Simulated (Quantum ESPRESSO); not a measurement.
The system is TiS2.

```
Ti S
1.0
     3.41200    0.00000    0.00000
    -1.70600    2.95488    0.00000
     0.00000    0.00000    5.69500
Ti S
1 2
Direct
  0.00000 0.00000 0.00000
  0.66667 0.33333 0.75000
  0.33333 0.66667 0.25000
```

```yaml
Program: Quantum ESPRESSO 7.5
Task: single point
Functional: PBE
Potentials_or_basis: SSSP 1.3 efficiency PBE
Cutoff: 748 eV
Density_cutoff: 5987 eV
k_mesh: 9 × 9 × 5
Occupations: fermi-dirac, width 0.05 eV
Spin: no spin polarisation
```

On this cell: pressure 0.3 GPa; largest force 0.136 eV/Å; band gap on the k mesh none (metal or under the smearing width).

The same run follows on a disturbed copy (atoms moved at random, drawn with an rms of 0.05 Å):

```
Ti S
1.0
     3.41200    0.00000    0.00000
    -1.70600    2.95488    0.00000
     0.00000    0.00000    5.69500
Ti S
1 2
Cartesian
  0.0654 -0.0081 -0.0013
  1.7165 0.9829 4.2682
  0.0343 1.9488 1.4553
```

Question: What changes?

Answer: The energy (extrapolated to zero smearing) moves by +4.3 meV/atom; pressure -0.6 GPa; largest force 0.455 eV/Å; band gap on the k mesh none (metal or under the smearing width).

Forces on the atoms (eV/Å):
```
Ti  -0.061 -0.008  0.215
S    0.112 -0.047  0.234
S   -0.050  0.055 -0.449
```

Stress tensor (GPa, compression positive):
```
-0.75  0.19 -0.61
 0.19 -0.57  0.38
-0.61  0.38 -0.45
```

Run times: of two timed runs behind this (PBE single point; inputs of 3 atoms), the shorter took 48 s of wall time and the longer 2.3 min, on one thread of Arm Neoverse V2. Launch command of the longer: `OMP_NUM_THREADS=1 pw.x -in pw.in > pw.out`. The hosts were shared with other jobs, which can slow a run.
